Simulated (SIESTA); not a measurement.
**C in SIESTA: the effect of strain zz**

The system is C.

```
C
1.0
     0.00000    1.78337    1.71204
     1.78337    0.00000    1.71204
     1.78337    1.78337    0.00000
C
2
Cartesian
  2.6751 2.6751 2.5681
  1.7834 1.7834 1.7120
```

The cell isn't the ideal one: cell strained along z.

Alike in all runs:

* Program: SIESTA 5.4.2
* Task: single point
* Functional: PBE
* Potentials or basis: PseudoDojo 0.4 standard (PBE files)
* Basis: DZP (energy shift 0.003 Ry)
* Grid cutoff: 500 Ry
* Energy shift: 0.003 Ry
* k mesh: 13 × 13 × 13
* Occupations: fermi-dirac, width 0.05 eV
* Spin: no spin polarisation

```csv
strain zz,gap on the mesh (eV),pressure (GPa)
-0.04,3.29,30.5
-0.02,3.80,19.9
-0.01,4.04,15.0
0,4.29,10.3
0.01,4.13,5.8
0.02,3.98,1.4
0.04,?,?
```

What does the run with strain zz 0.04 give?

gap on the mesh 3.69 eV; pressure -6.7 GPa.

Worked out: A parabola through the other rows of the gap on the mesh, of slope -35.8 eV per unit of strain zz there, extrapolates to 3.50 eV, against the run's 3.69. A parabola through the other rows of the pressure, of slope -378 GPa per unit of strain zz there, extrapolates to -6.5 GPa, against the run's -6.7.

Caveats: an odd mesh through Γ misses points on the zone boundary, where band edges often lie; the basis of atomic orbitals isn't converged, which shifts pressures, moduli and gaps.

Timing: 7 timed runs behind this (PBE single point; inputs of 2 atoms) needed 69 to 87 s of wall time each (median 75 s), on one thread of AMD EPYC 7R43 (Zen 3). Launch command of the longest: `siesta C.fdf > C.out 2>&1`. The hosts were shared with other jobs, which can slow a run.
